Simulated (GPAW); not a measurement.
# TePd (P1) in GPAW: single point with PBE

Aim: the single point of TePd with PBE.

Everything below comes from runs of GPAW 26.7.0. Logs are shortened: lines on timing, memory, paths and dates and some standing lists are left out, and cuts for length are marked. The log counts tension as positive stress, the text compression.

### 1 The cell of the first run

The typed cell holds 4 atoms: a = 4.152 Å, b = 4.152 Å, c = 5.672 Å, α = 90.00°, β = 90.00°, γ = 120.00°.

### 2 Single point, PBE (atoms moved at random, drawn with an rms of 0.05 Å)

The input, run.py:

```python
from ase.dft.bandgap import bandgap
from ase.io import read, write
from ase.units import GPa
from gpaw import GPAW, PW

atoms = read('TePd.xyz')

calc = GPAW(mode=PW(600),
            xc='PBE',
            kpts={'size': (7, 7, 5), 'gamma': True},
            occupations={'name': 'fermi-dirac', 'width': 0.05},
            nbands=39,
            convergence={'density': 1e-05, 'energy': 1e-05},
            maxiter=150,
            txt='gpaw.txt')
atoms.calc = calc
energy = atoms.get_potential_energy()
forces = atoms.get_forces()
stress = atoms.get_stress()
calc.write('gs.gpw')
write('result.traj', atoms)
print(f'Energy: {energy:.6f} eV')
print('Forces (eV/A):')
print(forces.round(4))
print('Stress (GPa):', (stress / GPa).round(3))
print('Fermi level:', round(calc.get_fermi_level(), 4), 'eV')
print(f'Gap: {bandgap(calc)[0]:.4f} eV, direct: {bandgap(calc, direct=True)[0]:.4f} eV')
```

The input, TePd.xyz:

```xyz
4
Lattice="4.1521000000 0.0000000000 0.0000000000 -2.0760500000 3.5958240791 0.0000000000 0.0000000000 0.0000000000 5.6719000000" Properties=species:S:1:pos:R:3 pbc="T T T"
Te     2.0793612998      1.2127815663      4.2478787546
Te     0.0072038935      2.4000831231      1.3811530252
Pd     0.0391273144      0.0421538457      2.8856188283
Pd    -0.0660661392      0.0167169861      0.0029210285
```

Potentials or basis: GPAW PAW data sets (gpaw-data 1.2.1), pw.

The run is started by

```sh
> OMP_NUM_THREADS=1 python run.py
```

gpaw.txt:

```text
__  _  _
 | _ |_)|_||  |
 |__||  | ||/\| - 26.7.0

Input parameters:
  mode=PW(ecut=600.0),
  convergence={'density': 1e-05, 'energy': 1e-05},
  kpts=MonkhorstPack(size=(7, 7, 5), gamma=True),
  maxiter=150,
  nbands=39,
  occupations=Occupations(name='fermi-dirac', width=0.05),
  xc=XC(name='PBE')

Diagonalizing LCAO Hamiltonian
Converting LCAO to pw mode

             Te

       PdTe

       Pd

Atoms  # Å, Bohr magnetons
|   | symbol |         x |        y |        z |    initial magnetic moments |
|---|--------|-----------|----------|----------|-----------------------------|
| 0 |     Te |  2.079361 | 1.212782 | 4.247879 | ( 0.0000,  0.0000,  0.0000) |
| 1 |     Te |  0.007204 | 2.400083 | 1.381153 | ( 0.0000,  0.0000,  0.0000) |
| 2 |     Pd |  0.039127 | 0.042154 | 2.885619 | ( 0.0000,  0.0000,  0.0000) |
| 3 |     Pd | -0.066066 | 0.016717 | 0.002921 | ( 0.0000,  0.0000,  0.0000) |

Unit cell  # Å
| periodic |         x |        y |        z |  lengths |     angles |
|----------|-----------|----------|----------|----------|------------|
|      yes |  4.152100 | 0.000000 | 0.000000 | 4.152100 |  90.000000 |
|      yes | -2.076050 | 3.595824 | 0.000000 | 4.152100 |  90.000000 |
|      yes |  0.000000 | 0.000000 | 5.671900 | 5.671900 | 120.000000 |

Number of symmetries: 1
Symmetry operations  # r_c * U_cc + t_c -> r_c
|   | kind |            matrix            |
|---|------|------------------------------|
| 0 |  E   |  1, 0, 0,  0, 1, 0,  0, 0, 1 |

BZ-sampling:
  Number of BZ points: 245
  Number of IBZ points: 123

  Monkhorst-Pack size: [7, 7, 5]
  Monkhorst-Pack shift: [0, 0, 0]

K-points  # in reciprocal-cell coordinates
|     |                                coordinates |     weight |
|-----|--------------------------------------------|------------|
|   0 | (  0.00000000,   0.00000000,   0.00000000) | 0.00408163 |
|   1 | (  0.00000000,   0.00000000,   0.20000000) | 0.00816327 |
|   2 | (  0.00000000,   0.00000000,   0.40000000) | 0.00816327 |
|   3 | (  0.00000000,   0.14285714,  -0.40000000) | 0.00816327 |
|   4 | (  0.00000000,   0.14285714,  -0.20000000) | 0.00816327 |
|   5 | (  0.00000000,   0.14285714,   0.00000000) | 0.00816327 |
|   6 | (  0.00000000,   0.14285714,   0.20000000) | 0.00816327 |
|   7 | (  0.00000000,   0.14285714,   0.40000000) | 0.00816327 |
|   8 | (  0.00000000,   0.28571429,  -0.40000000) | 0.00816327 |
|   9 | (  0.00000000,   0.28571429,  -0.20000000) | 0.00816327 |
| ... |                                            |            |
| 122 | (  0.42857143,   0.42857143,   0.40000000) | 0.00816327 |

Plane wave coefficients: 2846
Cutoff: 600.0 eV

Spin-components: 1 (collinear spins)
Bands:           39
Projectors:      22
Spin-degeneracy: 2
Datatype:        complex128

Parallelization:
  kpt:    1
  domain: 1
  band:   1

Density:
  Valence electrons: 44.0
  Components: 1
  Grid points: [24 24 35]
  Charge: 0.0  # |e|

Potential:
  Grid points: [24 24 35]

species:
  Te:
    name:    Tellurium
    Z:       52.0
    valence: 6
    core:    46
    charge:  0.0  # [|e|]
    compensation charges:
      type: gauss
      rc: 0.36  # [Å]
      lmax: 2
    cutoffs:
      filter: 2.09  # [Å]
      core: 3.17  # [Å]
    projectors
    | kind |    occ | energy [eV] | rcut [Å] |
    |------|--------|-------------|----------|
    |   5s |  2.000 |     -15.089 |    1.180 |
    |   5p |  4.000 |      -5.955 |    1.196 |
    |    s |        |      12.123 |    1.180 |
    |    p |        |      21.256 |    1.196 |
    |    d |        |       0.000 |    1.238 |

    Using partial waves for Te as LCAO basis

  Pd:
    name:    Palladium
    Z:       46.0
    valence: 16
    core:    30
    charge:  0.0  # [|e|]
    compensation charges:
      type: gauss
      rc: 0.38  # [Å]
      lmax: 2
    cutoffs:
      filter: 2.38  # [Å]
      core: 2.28  # [Å]
    projectors
    | kind |    occ | energy [eV] | rcut [Å] |
    |------|--------|-------------|----------|
    |   5s |  0.000 |      -3.315 |    1.228 |
    |   4p |  6.000 |     -51.209 |    1.360 |
    |   5p |  0.000 |      -0.314 |    1.360 |
    |   4d | 10.000 |      -4.047 |    1.228 |
    |    s |        |      23.896 |    1.228 |
    |    d |        |      23.165 |    1.228 |

    Using partial waves for Pd as LCAO basis

Reference energy: -644036.348304  # eV

eigensolver:
  PPCG
  Converge bands: occupied
  niter=2

density mixing:
  MSR1-Mixer
  Pratt-step length: 0.05
  Maximum mixing coefficient: 0.75
  Old densities: 10
  SVD Regularization: 0.005
  Good broyden scale: 1.0
  Trust region scale: 1.0
  Backstep threshold: 4.0
  History deletion threshold: 6.0
  Fourier metric: weight=20.0, sigma=0.015

occupation numbers:
  Fermi-Dirac:
    width: 0.0500  # eV

poisson solver:
  ecut: 4800.0  # eV

xc functional:
  name: PBE with 2 nearest neighbor stencil

convergence criteria:
- Maximum integral of absolute [dens]ity change: 1e-05 electrons / valence electron
- Maximum [total energy] change in last 3 cyles: 1e-05 eV / valence electron
- Maximum integral of absolute [eigenst]ate change: 4e-08 eV^2 / valence electron
maximum number of iterations: 150

SCF iterations
|iter     | |      energy | eigst |  dens |
|---------|-|-------------|-------|-------|
|iter:   1| |  -18.548800 | +0.68 |       |
|iter:   2| |  -17.562981 | -1.11 | -0.97 |
|iter:   3| |  -15.860722 | -0.69 | -1.05 |
|iter:   4| |  -15.572081 | -1.83 | -1.56 |
|iter:   5| |  -15.549295 | -2.88 | -1.84 |
|iter:   6| |  -15.533907 | -3.15 | -1.96 |
|iter:   7| |  -15.533115 | -4.30 | -2.77 |
|iter:   8| |  -15.533089 | -5.12 | -3.24 |
|iter:   9| |  -15.533075c| -5.80 | -3.53 |
|iter:  10| |  -15.533076c| -7.07 | -4.09 |
|iter:  11| |  -15.533076c| -7.61c| -4.75 |
|iter:  12| |  -15.533077c| -8.19c| -5.43c|

Converged in 12 steps
Energy contributions relative to reference atoms: (reference = -644036.348304)

Energy contributions:
  Kinetic:          14.282954
  Coulomb:         -20.575870
  Zero:             -0.179117
  External:          0.000000
  Xc:               -9.052236
  Entropy:          -0.017615
  Spinorbit:         0.000000
  ----------------------------
  Free energy:     -15.541884
  Extrapolated:    -15.533077

dipole moment: (11.987907, -20.486406, -16.821556)  # |e|*Ang

Fermi level: 8.983
Eigenvalues  # (at kpt = [0.000, 0.000, 0.000])
| band index |      eig [eV] | occ [0-2] |
|------------|---------------|-----------|
|          0 |       -41.581 |     2.000 |
|        ... |               |           |
|         13 |         5.252 |     2.000 |
|         14 |         5.698 |     2.000 |
|         15 |         5.701 |     2.000 |
|         16 |         6.694 |     2.000 |
|         17 |         6.731 |     2.000 |
|         18 |         7.873 |     2.000 |
[... 8 lines left out ...]
|         27 |        14.215 |     0.000 |
|         28 |        17.145 |     0.000 |
|        ... |               |           |
|         38 |        20.912 |     0.000 |

No gap
No difference between direct/indirect transitions

Forces  # eV/Ang
|        x |        y |        z |
|----------|----------|----------|
| -0.03877 |  0.08117 |  0.03432 |  # Te   0
| -0.13094 |  0.08151 |  0.25480 |  # Te   1
| -0.05806 | -0.10938 | -0.44309 |  # Pd   2
|  0.22775 | -0.05332 |  0.15385 |  # Pd   3

Stress tensor  # eV/Ang^3
|         x |         y |         z |
|-----------|-----------|-----------|
| -0.028618 | -0.001203 | -0.000051 |
| -0.001203 | -0.027700 |  0.000080 |
| -0.000051 |  0.000080 | -0.025997 |

# Writing to gs.gpw (mode='')
```

Wall time 4.2 min (1 thread of Arm Neoverse V2, shared host); peak memory 0.45 GiB.

What came out:

- Free energy: -15.5419 eV
- Pressure: 4.4 GPa
- Largest force: 0.460 eV/Å
- Band gap on the k mesh: none (metal or under the smearing width)

Forces in eV/Å, atoms in the order of the input:
```
Te  -0.039  0.081  0.034
Te  -0.131  0.082  0.255
Pd  -0.058 -0.109 -0.443
Pd   0.228 -0.053  0.154
```
